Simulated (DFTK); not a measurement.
**SiC (Moissanite 3C) in DFTK: convergence with k mesh**

Crystal: SiC (Moissanite 3C).

```
Si C
1.0
     0.00000    2.34726    2.34726
     2.34726    0.00000    2.34726
     2.34726    2.34726    0.00000
Si C
1 1
Cartesian
  0.0000 0.0000 0.0000
  3.5209 3.5209 3.5209
```

The cell isn't the ideal one: cell stretched.

| Item | Value |
| --- | --- |
| Program | DFTK 0.8.2 |
| Task | convergence study |
| Functional | LDA |
| Potentials or basis | cp2k.nc.sr.lda.v0_1.semicore.gth (LDA, GTH) |
| Cutoff | 1143 eV |
| k mesh | 2 × 2 × 2 |
| Occupations | fermi-dirac, width 0.15 eV |
| Spin | collinear spin, ferromagnetic start |
| Starting moments | [0.5, 0.0] μB |

These are the settings of the first run; the series varies k mesh, with any setting tied to it.

Hardware: 1 thread of Intel(R) Xeon(R) Platinum 8259CL CPU @ 2.50GHz (Skylake/Cascade Lake) (shared host).

```
      k mesh  energy less the tightest run, at zero smearing (meV/atom)  gap on the mesh (eV)  SCF cycles
   2 × 2 × 2                                                    1152.75                 1.037          10
   3 × 3 × 3                                                     237.21                 2.225           9
   4 × 4 × 4                                                      60.50                 1.422           9
   6 × 6 × 6                                                       5.38                 1.466           9
   8 × 8 × 8                                                       0.58                 1.472           9
   9 × 9 × 9                                                       0.21                 1.578           9
11 × 11 × 11                                                       0.04                 1.544           9
13 × 13 × 13                                                       0.00                 1.524           9
```

Against the tightest run, the energy stays within 1 meV/atom from 8 × 8 × 8 on. Not settled before the last step: the gap on the mesh (to 0.01 eV). Meshes of other sizes hit other points, so gaps and Fermi surfaces needn't settle smoothly. The tightest run that finished is the yardstick and may itself not be fully converged.

Caveat, for the tightest run too: the cutoff is short for these potentials, so energies and forces aren't converged, fitted volumes are rough and the log's stress (off by 3 to 10 GPa or more in trials) isn't used; an odd mesh through Γ misses points on the zone boundary, where band edges often lie.

Cost: 8 timed runs behind this took 13 s to 3.7 min of wall time each (median 60 s), on one thread of Intel Xeon Platinum 8259CL (Skylake/Cascade Lake). Launch command: `julia --threads=1 run.jl`. The machines were shared with other jobs.
